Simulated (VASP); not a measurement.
# FeSi2 (Linzhiite) (P4/mmm) in VASP: a series of runs

One crystal, FeSi2 (Linzhiite), is run at these levels: r2SCAN; tasks: single point.

Everything below comes from runs of VASP 6.6.1. Logs are shortened: lines on timing, memory, paths and dates and some standing lists are left out, and cuts for length are marked.

## Step 1: The crystal as given

Symmetry: P4/mmm, No. 123, tetragonal system. The conventional cell has a = 2.684 Å, b = 2.684 Å, c = 5.128 Å, α = 90.00°, β = 90.00°, γ = 90.00°. Fe (site symmetry 4/mmm) is surrounded by 8 Si at 2.35 Å and 4 Fe at 2.68 Å. Around Si (site symmetry 4mm) lie 4 Fe at 2.35 Å and 5 Si at 2.36 to 2.68 Å.

## Step 2: Single point, r2SCAN, collinear spin, ferromagnetic start

The input, INCAR:

```
  PREC = Accurate
  ENCUT = 450
  EDIFF = 1E-6
  ISMEAR = 0
  SIGMA = 0.5
  LREAL = False
  LASPH = True
  NELM = 100
  ALGO = Normal
  ISIF = 2
  LWAVE = False
  LCHARG = False
  ISPIN = 2
  MAGMOM = 3 0 0
  LORBIT = 11
  LMAXMIX = 4
  METAGGA = R2SCAN
  LMIXTAU = True
  NBANDS = 19
  ADDGRID = False
```

The input, KPOINTS:

```
regular mesh
0
Gamma
  4 4 2
```

The input, POSCAR:

```
FeSi2
1.0
    2.6840000000      0.0000000000      0.0000000000
    0.0000000000      2.6840000000      0.0000000000
    0.0000000000      0.0000000000      5.1280000000
Fe Si
1 2
Direct
    0.0068590000      0.0204640000     -0.0048590000
    0.4922930000      0.4837960000      0.7126410000
    0.5107380000      0.4855670000      0.2782310000
```

Potentials or basis: VASP PAW PBE potentials, release 64 (Fe, Si).

The run is started by

```sh
cat potpaw_PBE.64/Fe/POTCAR potpaw_PBE.64/Si/POTCAR > POTCAR
mpirun -np 1 vasp_std > vasp.out
```

OUTCAR:

```text
PREC = Accurate
   ENCUT = 450
   EDIFF = 1E-6
   ISMEAR = 0
   LREAL = False
   LASPH = True
   NELM = 100
   ISIF = 2
   ISPIN = 2
   LORBIT = 11
   METAGGA = R2SCAN

 Found     20 irreducible k-points:

 Following reciprocal coordinates:
            Coordinates               Weight
  0.000000  0.000000  0.000000      1.000000
  0.250000  0.000000  0.000000      2.000000
  0.000000  0.250000  0.000000      2.000000
  0.500000  0.000000  0.000000      1.000000
  0.000000  0.500000  0.000000      1.000000
  0.250000  0.250000  0.000000      2.000000
   k-points           NKPTS =     20   k-points in BZ     NKDIM =     20   number of bands    NBANDS=     19
   number of dos      NEDOS =    301   number of ions     NIONS =      3
   total plane-waves  NPLWV =  14400
   dimension x,y,z NGX =    20 NGY =   20 NGZ =   36
   dimension x,y,z NGXF=    40 NGYF=   40 NGZF=   72
   ions per type =               1   2
   NGX,Y,Z   is equivalent  to a cutoff of  12.39, 12.39, 11.67 a.u.
   NGXF,Y,Z  is equivalent  to a cutoff of  24.78, 24.78, 23.34 a.u.
 SYSTEM =  unknown system
   PREC   = accura    normal or accurate (medium, high low for compatibility)
   ISTART =      0    job   : 0-new  1-cont  2-samecut
   ICHARG =      2    charge: 1-file 2-atom 10-const
   ISPIN  =      2    spin polarized calculation?
   LNONCOLLINEAR =      F non collinear calculations
   LSORBIT =      F    spin-orbit coupling
   LASPH  =      T    aspherical Exc in radial PAW
   ENCUT  =  450.0 eV  33.07 Ry    5.75 a.u.   4.64  4.64  8.87*2*pi/ulx,y,z
   NELM   =    100;   NELMIN=  2; NELMDL= -5     # of ELM steps
   EDIFF  = 0.1E-05   stopping-criterion for ELM
   LREAL  =      F    real-space projection
   EDIFFG = 0.1E-04   stopping-criterion for IOM
   NSW    =      0    number of steps for IOM
   IBRION =     -1    ionic relax: 0-MD 1-quasi-New 2-CG
   NFREE  =      0    steps in history (QN), initial steepest desc. (CG)
   ISIF   =      2    stress and relaxation
   ISYM   =      2    0-nonsym 1-usesym 2-fastsym
   POTIM  = 0.5000    time-step for ionic-motion
   TEBEG  =    0.0;   TEEND  =   0.0 temperature during run
   PSTRESS=    0.0 pullay stress
   NELECT =      16.0000    total number of electrons
   NUPDOWN=      -1.0000    fix difference up-down
   EMIN   =  10.00;   EMAX   =-10.00  energy-range for DOS
   EFERMI =   0.00;   METHOD = LEGACY
   ISMEAR =     0;   SIGMA  =   0.50  broadening in eV -4-tet -1-fermi 0-gaus
   EFERMI_NEDOS =   21; number of points for ismear=-14 and -15
   IALGO  =     38    algorithm
   IMIX   =      4    mixing-type and parameters
     AMIX     =   0.40;   BMIX     =  1.00
     AMIX_MAG =   1.60;   BMIX_MAG =  1.00
  volume/ion in A,a.u.               =      12.31        83.10
  Fermi-wavevector in a.u.,A,eV,Ry     =   1.238636  2.340683 20.874330  1.534220
  Thomas-Fermi vector in A             =   2.373153
   LORBIT       =     11    0 simple, 1 ext, 2 COOP (PROOUT), +10 PAW based schemes
   METAGGA = R2SCAN    functional components
   LHFCALC =     F    Hartree Fock is set to
   AEXX    =    0.0000 exact exchange contribution
   IVDW    =     0    specifies the selected vdW correction
   LEPSILON=     F    determine dielectric tensor
   LRPA    =     F    only Hartree local field effects (RPA)
 spin polarized calculation
 Gauss-broadening in eV      SIGMA  =   0.50
  energy-cutoff  :      450.00
  volume of cell :       36.94
 maximum number of plane-waves:       821
 NGX is ok and might be reduce to    20
   NGX =  9   NGY =  9   NGZ = 17

 number of electron      15.9999997 magnetization       0.0009648

 Free energy of the ion-electron system (eV)
  ---------------------------------------------------
  ext. energy  EPLUGINS =         0.00000000
  ---------------------------------------------------
  free energy    TOTEN  =       -32.31844763 eV

  energy without entropy =      -32.14356142  energy(sigma->0) =      -32.23100452

 E-fermi :   9.9377     XC(G=0): -12.8210

 val. band max:        9.3216515480   @ k =   0.2500   0.2500   0.5000
 cond. band min:       9.9703257489   @ k =   0.5000   0.5000   0.5000
 fundamental gap:      0.6486742009
 Fermi energy:         9.9377254847

 spin component 1

 k-point     1 :       0.0000    0.0000    0.0000
  band No.  band energies     occupation
      1      -4.7290      1.00000
      2       0.3606      1.00000
      3       1.5704      1.00000
      4       6.6769      1.00000
      5       8.1792      1.00000
      6       8.5087      0.99997
[... 11 lines left out ...]
     18      21.9390      0.00000
     19      25.2908      0.00000
[... 93 lines left out ...]
      3       3.7596      1.00000
      4       6.3650      1.00000
      5       6.7784      1.00000
      6       6.9174      1.00000
[... 11 lines left out ...]
     18      23.8037      0.00000
     19      27.3694      0.00000

 [... further k-points ...]

 spin component 2

 k-point     1 :       0.0000    0.0000    0.0000
  band No.  band energies     occupation
      1      -4.7290      1.00000
      2       0.3605      1.00000
      3       1.5704      1.00000
      4       6.6786      1.00000
      5       8.1805      1.00000
      6       8.5095      0.99997
[... 11 lines left out ...]
     18      21.9391      0.00000
     19      25.2907      0.00000
[... 93 lines left out ...]
      3       3.7597      1.00000
      4       6.3657      1.00000
      5       6.7789      1.00000
      6       6.9176      1.00000
[... 11 lines left out ...]
     18      23.8037      0.00000
     19      27.3696      0.00000

 [... further k-points ...]

------------------------ aborting loop because EDIFF is reached ----------------------------------------

  FORCE on cell =-STRESS in cart. coord.  units (eV):
  Direction    XX          YY          ZZ          XY          YZ          ZX
  --------------------------------------------------------------------------------------
  -------------------------------------------------------------------------------------
  Total       -0.3742278     -0.4100319      0.2554945      0.0549502     -0.0313567     -0.2494147
  in kB      -16.2305623    -17.7834152     11.0810054      2.3832349     -1.3599647    -10.8173193
  external PRESSURE =      -7.6443241 kB  Pullay stress =       0.0000000 kB

 VOLUME and BASIS-vectors are now :
 -----------------------------------------------------------------------------
  energy-cutoff  :      450.00
  volume of cell :       36.94
      direct lattice vectors                 reciprocal lattice vectors
     2.684000000  0.000000000  0.000000000     0.372578241  0.000000000  0.000000000
     0.000000000  2.684000000  0.000000000     0.000000000  0.372578241  0.000000000
     0.000000000  0.000000000  5.128000000     0.000000000  0.000000000  0.195007800

 POSITION                                       TOTAL-FORCE (eV/Angst)
 -----------------------------------------------------------------------------------
      0.01841      0.05493      5.10308        -0.110046     -0.713630      0.036046
      1.32131      1.29851      3.65442         0.158580      0.369396      1.803872
      1.37082      1.30326      1.42677        -0.048535      0.344233     -1.839919
 -----------------------------------------------------------------------------------
    total drift:                               -0.000032     -0.000291      0.000597

  FREE ENERGIE OF THE ION-ELECTRON SYSTEM (eV)
  ---------------------------------------------------
  free  energy   TOTEN  =       -32.3184476324 eV

  energy  without entropy=      -32.1435614162  energy(sigma->0) =      -32.23100452

 total charge

# of ion       s       p       d       tot
------------------------------------------
    1        0.450   0.691   6.624   7.765
    2        0.722   0.932   0.000   1.653
    3        0.721   0.931   0.000   1.652
--------------------------------------------------
tot          1.893   2.553   6.624  11.070

 magnetization (x)

# of ion       s       p       d       tot
------------------------------------------
    1       -0.000  -0.000   0.001   0.001
    2       -0.000  -0.000   0.000  -0.000
    3       -0.000  -0.000   0.000  -0.000
--------------------------------------------------
tot         -0.000  -0.000   0.001   0.001
```

OSZICAR:

```text
N       E                     dE             d eps       ncg     rms          rms(c)
DAV:   1     0.439554843081E+02    0.43955E+02   -0.61587E+03  1552   0.752E+02
DAV:   2    -0.313263470381E+02   -0.75282E+02   -0.64758E+02  1580   0.171E+02
DAV:   3    -0.349998510702E+02   -0.36735E+01   -0.35580E+01  1866   0.424E+01
[... 15 lines left out ...]
DAV:  19    -0.323184180031E+02   -0.46035E-04   -0.10002E-04  2325   0.128E-01    0.167E-02
DAV:  20    -0.323184361870E+02   -0.18184E-04   -0.84820E-05  2315   0.142E-01    0.102E-02
DAV:  21    -0.323184447601E+02   -0.85732E-05   -0.18266E-05  2313   0.469E-02    0.563E-03
DAV:  22    -0.323184468389E+02   -0.20787E-05   -0.56192E-06  2066   0.371E-02    0.298E-03
DAV:  23    -0.323184476324E+02   -0.79354E-06   -0.33709E-06  2034   0.233E-02
   1 F= -.32318448E+02 E0= -.32231005E+02  d E =-.174886E+00  mag=     0.0004
```

Wall time 60 s (1 thread of Intel Xeon 6975P-C (Granite Rapids), shared host); peak memory 0.16 GiB.

These settings aren't checked as converged: the numbers below hold their error.

Results:

* Free energy: -32.3184 eV
* Pressure: -0.8 GPa
* Largest force: 1.872 eV/Å
* Band gap on the k mesh: none (metal or under the smearing width)
* Net moment: 0.00 μB per cell
* Valence electrons inside the program's atomic spheres: Fe 7.76; Si 1.65

Caveat: the k mesh is coarse (spacing up to 0.61 Å⁻¹), so the values aren't converged; the starting moments collapsed, and a magnetic state may lie lower; the PAW data sets were made with another functional, which shifts forces and pressure a little.

## Step 3: Single point, r2SCAN, collinear spin, ferromagnetic start

INCAR, as its differences from that of step 2:

```diff
@@ -4,3 +4,3 @@
   ISMEAR = 0
-  SIGMA = 0.5
+  SIGMA = 0.2
   LREAL = False
```

KPOINTS is that of step 2.

The input, POSCAR:

```
FeSi2
1.0
    2.6840000000      0.0000000000      0.0000000000
    0.0000000000      2.6840000000      0.0000000000
    0.0000000000      0.0000000000      5.1280000000
Fe Si
1 2
Direct
    0.0000000000      0.0000000000      0.0000000000
    0.5000000000      0.5000000000      0.7300000000
    0.5000000000      0.5000000000      0.2700000000
```

Potentials or basis: VASP PAW PBE potentials, release 64 (Fe, Si).

The run is started by

```sh
cat potpaw_PBE.64/Fe/POTCAR potpaw_PBE.64/Si/POTCAR > POTCAR
mpirun -np 1 vasp_std > vasp.out
```

OUTCAR:

```text
PREC = Accurate
   ENCUT = 450
   EDIFF = 1E-6
   ISMEAR = 0
   LREAL = False
   LASPH = True
   NELM = 100
   ISIF = 2
   ISPIN = 2
   LORBIT = 11
   METAGGA = R2SCAN

 Found     12 irreducible k-points:

 Following reciprocal coordinates:
            Coordinates               Weight
  0.000000  0.000000  0.000000      1.000000
  0.250000  0.000000  0.000000      4.000000
  0.500000  0.000000  0.000000      2.000000
  0.250000  0.250000  0.000000      4.000000
  0.500000  0.250000  0.000000      4.000000
[... 360 lines left out ...]
  energy-cutoff  :      450.00
  volume of cell :       36.94
      direct lattice vectors                 reciprocal lattice vectors
     2.684000000  0.000000000  0.000000000     0.372578241  0.000000000  0.000000000
     0.000000000  2.684000000  0.000000000     0.000000000  0.372578241  0.000000000
     0.000000000  0.000000000  5.128000000     0.000000000  0.000000000  0.195007800

 POSITION                                       TOTAL-FORCE (eV/Angst)
 -----------------------------------------------------------------------------------
      0.00000      0.00000      0.00000        -0.000000      0.000000      0.000000
      1.34200      1.34200      3.74344        -0.000000      0.000000     -0.103473
      1.34200      1.34200      1.38456         0.000000     -0.000000      0.103473
 -----------------------------------------------------------------------------------
    total drift:                                0.000000      0.000000      0.000000

  FREE ENERGIE OF THE ION-ELECTRON SYSTEM (eV)
  ---------------------------------------------------
  free  energy   TOTEN  =       -32.3961933412 eV

  energy  without entropy=      -32.3677824384  energy(sigma->0) =      -32.38198789

 total charge

# of ion       s       p       d       tot
------------------------------------------
    1        0.467   0.739   6.681   7.887
    2        0.718   0.919   0.000   1.637
    3        0.718   0.919   0.000   1.637
--------------------------------------------------
tot          1.903   2.577   6.681  11.160

 magnetization (x)

# of ion       s       p       d       tot
------------------------------------------
    1       -0.002  -0.003   0.394   0.388
    2       -0.003  -0.005   0.000  -0.009
    3       -0.003  -0.005   0.000  -0.009
--------------------------------------------------
tot         -0.009  -0.013   0.394   0.371
```

OSZICAR:

```text
N       E                     dE             d eps       ncg     rms          rms(c)
DAV:   1     0.427059189286E+02    0.42706E+02   -0.62205E+03   944   0.753E+02
DAV:   2    -0.311358276729E+02   -0.73842E+02   -0.64650E+02   952   0.169E+02
DAV:   3    -0.348360825980E+02   -0.37003E+01   -0.35716E+01  1128   0.428E+01
DAV:   4    -0.348910694911E+02   -0.54987E-01   -0.54840E-01  1067   0.467E+00
DAV:   5    -0.348920552628E+02   -0.98577E-03   -0.98562E-03  1113   0.721E-01    0.194E+01
DAV:   6    -0.375585466786E+02   -0.26665E+01   -0.17853E+01  1072   0.793E+01    0.224E+01
DAV:   7    -0.322290641971E+02    0.53295E+01   -0.93230E+00  1171   0.625E+01    0.534E+00
DAV:   8    -0.323539572195E+02   -0.12489E+00   -0.51487E-01  1108   0.487E+00    0.330E+00
DAV:   9    -0.323860813273E+02   -0.32124E-01   -0.13920E-01  1057   0.619E+00    0.162E+00
DAV:  10    -0.323926609080E+02   -0.65796E-02   -0.16415E-02  1012   0.107E+00    0.754E-01
DAV:  11    -0.323961680360E+02   -0.35071E-02   -0.25379E-03  1201   0.515E-01    0.338E-01
DAV:  12    -0.323961276577E+02    0.40378E-04   -0.62110E-04  1268   0.338E-01    0.993E-02
DAV:  13    -0.323961700715E+02   -0.42414E-04   -0.11853E-04  1241   0.142E-01    0.446E-02
DAV:  14    -0.323961876107E+02   -0.17539E-04   -0.35617E-05  1182   0.523E-02    0.217E-02
DAV:  15    -0.323961917581E+02   -0.41474E-05   -0.53109E-06  1082   0.278E-02    0.968E-03
DAV:  16    -0.323961931304E+02   -0.13723E-05   -0.11755E-06   851   0.119E-02    0.378E-03
DAV:  17    -0.323961933412E+02   -0.21085E-06   -0.26331E-07   552   0.477E-03
   1 F= -.32396193E+02 E0= -.32381988E+02  d E =-.284109E-01  mag=     0.3532
```

stdout:

```text
POSCAR found type information on POSCAR FeSi
 POSCAR found :  2 types and       3 ions
 scaLAPACK will be used
 -----------------------------------------------------------------------------
|                                                                             |
|                                                                             |
|     You enforced a specific xc type in the INCAR file but a different       |
|     I HOPE YOU KNOW WHAT YOU ARE DOING!                                     |
|                                                                             |
 -----------------------------------------------------------------------------

 LDA part: xc-table for (None), standard interpolation
 POSCAR, INCAR and KPOINTS ok, starting setup
 FFT: planning ... GRIDC
 FFT: planning ... GRID_SOFT
 FFT: planning ... GRID
 WAVECAR not read
 entering main loop
```

Wall time 28 s (1 thread of Intel Xeon 6975P-C (Granite Rapids), shared host); peak memory 0.15 GiB.

The run converged, but some of its settings lie outside the range that counts as converged, so its numbers aren't taken as properties of the crystal.

Results:

```
Free energy                                           : -32.3962 eV
Pressure                                              : 0.3 GPa
Largest force                                         : 0.103 eV/Å
Band gap on the k mesh                                : none (metal or under the smearing width)
Net moment                                            : 0.35 μB per cell
Site moments                                          : Fe +0.39; Si -0.01 μB
Valence electrons inside the program's atomic spheres : Fe 7.89; Si 1.64
```

Caveat: the k mesh is coarse (spacing up to 0.61 Å⁻¹), so the values aren't converged; the PAW data sets were made with another functional, which shifts forces and pressure a little.

## Step 4: For comparison

An earlier run on the cell as given: functional PBEsol; potentials or basis VASP PAW PBE potentials, release 64 (Fe, Si); cutoff 520 eV; k mesh 10 × 10 × 5; occupations fermi-dirac, width 0.05 eV; collinear spin, ferromagnetic start; starting moments [3.0, 0.0, 0.0] μB.

- Pressure: -1.2 GPa
- Largest force: 0.272 eV/Å
- Band gap on the k mesh: none (metal or under the smearing width)
- Net moment: 0.00 μB per cell
- Valence electrons inside the program's atomic spheres: Fe 7.88; Si 1.63
